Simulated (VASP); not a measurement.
## HfS: single point with PBEsol

HfS:

```xyz
2
Lattice="3.5736 0.0000 0.0000 -1.7868 3.0949 0.0000 0.0000 0.0000 3.0771" Properties=species:S:1:pos:R:3 pbc="T T T"
Hf    0.0000    0.0000    0.0000
S     1.7868    1.0316    1.5386
```

The cell comes from a database or a generator and needn't be the stable form of this composition.

```yaml
Program: VASP 6.6.1
Task: single point
Functional: PBEsol
Potentials_or_basis: VASP PAW PBE potentials, release 64 (Hf_pv, S)
Cutoff: 520 eV
k_mesh: 18 × 18 × 16
Occupations: gaussian, width 0.15 eV
Spin: no spin polarisation
Dipole_correction: no
Further_INCAR_settings: ALGO = Fast; EDIFF = 1e-06; NBANDS = 15
```

```
Pressure               : 0.5 GPa
Band gap on the k mesh : none (metal or under the smearing width)
```

Stress tensor (GPa, compression positive):
```
-9.65  0.00  0.00
 0.00 -9.65  0.00
 0.00  0.00 20.67
```

Levels at points of the mesh, in eV from the Fermi level:
| k point | band 6 | band 7 | band 8 | band 9 | band 10 | band 11 |
| --- | --- | --- | --- | --- | --- | --- |
| (0.00, 0.00, 0.00) | -4.87 | -2.69 | -2.22 | 1.09 | 3.21 | 3.21 |
| (0.50, 0.00, 0.00) | -4.19 | -3.44 | -2.52 | 2.47 | 2.71 | 3.43 |
| (0.00, 0.00, 0.50) | -4.22 | -4.22 | -0.03 | -0.03 | 1.51 | 1.51 |
| (0.50, 0.00, 0.50) | -5.96 | -5.56 | -0.60 | 2.75 | 3.40 | 4.22 |

It took 56 s on 1 thread of Intel(R) Xeon(R) 6975P-C (Granite Rapids), on a shared host, peak memory 0.28 GiB.

Caveat: the PAW data sets were made with another functional, which shifts forces and pressure a little. Spin-orbit coupling is left out, which matters for the levels of Hf.
